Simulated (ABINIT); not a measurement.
TlBr:

```
Tl Br
1.0
     3.98000    0.00000    0.00000
     0.00000    3.98000    0.00000
     0.00000    0.00000    3.98000
Tl Br
1 1
Direct
  0.00000 0.00000 0.00000
  0.50000 0.50000 0.50000
```

Base run:

* Program: ABINIT 10.8.3 (patched build)
* Functional: PBE
* Potentials or basis: JTH PAW PBE v2.0
* Cutoff: 517 eV
* k mesh: 5 × 5 × 5
* Occupations: fermi-dirac, width 0.05 eV
* Spin: spin-orbit coupling, no magnetisation

Its results: band gap on the k mesh 2.26 eV, indirect (least direct gap 2.47 eV).

Problem. The run is repeated on the same cell with these changes: potentials or basis from JTH PAW PBE v2.0 to PseudoDojo NC SR PBE v0.4.1 standard; cutoff from 517 eV to 735 eV; spin from spin-orbit coupling, no magnetisation to no spin polarisation. What comes out?

Solution. Band gap on the k mesh 2.62 eV, indirect (least direct gap 2.65 eV).

Spin-orbit coupling splits the band edges, which narrows the gap.

Caveats: an odd mesh through Γ misses points on the zone boundary, where band edges often lie; spin-orbit coupling is left out, which as a rule narrows the gap of such compounds by several tenths of an eV (some runs).

Wall time of the runs with 2 atoms in the input: PBE single point, 13 s; PBE single point with spin-orbit coupling, 36 s. They ran on one thread of Intel Xeon at 2.7 GHz. Launch command: `abinit run.abi > log 2>&1`. The times give a sense of scale, and aren't a controlled comparison. The hosts were shared with other jobs, which can slow a run.
